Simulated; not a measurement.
**SrC2: the effect of functional**

The system is SrC2.

```
CELL_PARAMETERS angstrom
-2.09750 2.09750 3.44935
2.09750 -2.09750 3.44935
2.09750 2.09750 -3.44935
ATOMIC_POSITIONS crystal
Sr 0.00000 0.00000 0.00000
C 0.58800 0.58800 0.00000
C 0.41200 0.41200 0.00000
```

The cell isn't the ideal one: volume scaled by 1.06.

Alike in all runs:

| Quantity | Value |
| --- | --- |
| Program | unnamed code |
| Task | single point |
| Potentials or basis | all-electron LAPW, scalar-relativistic |
| Basis error allowed | 0.002 eV/atom |
| k mesh | 9 × 9 × 9 |
| Occupations | fermi-dirac, width 0.05 eV |
| Spin | no spin polarisation |

```csv
functional,cutoff,gap on the mesh (eV),pressure (GPa),largest force (eV/Å)
LDA,664 eV (chosen from the basis error),1.89,-2.1,3.74
PBEsol,659 eV (chosen from the basis error),?,?,?
r2SCAN,658 eV (chosen from the basis error),2.38,0.8,3.67
```

Question: What does the run with functional PBEsol give?

Answer: gap on the mesh 1.93 eV; pressure 0.2 GPa; largest force 4.31 eV/Å.

Caveats: an odd mesh through Γ misses points on the zone boundary, where band edges often lie; forces of over 1 eV/Å show positions far from the minimum, so gaps and moduli don't describe the material at rest.

Wall times with 3 atoms in the input: PBEsol single point, 50 s; LDA single point, 54 s; r2SCAN single point, 55 s. They ran on 2 threads of Arm Neoverse V1. This isn't a like-for-like benchmark. The hosts were shared, so the times are rough. The program was a development build.
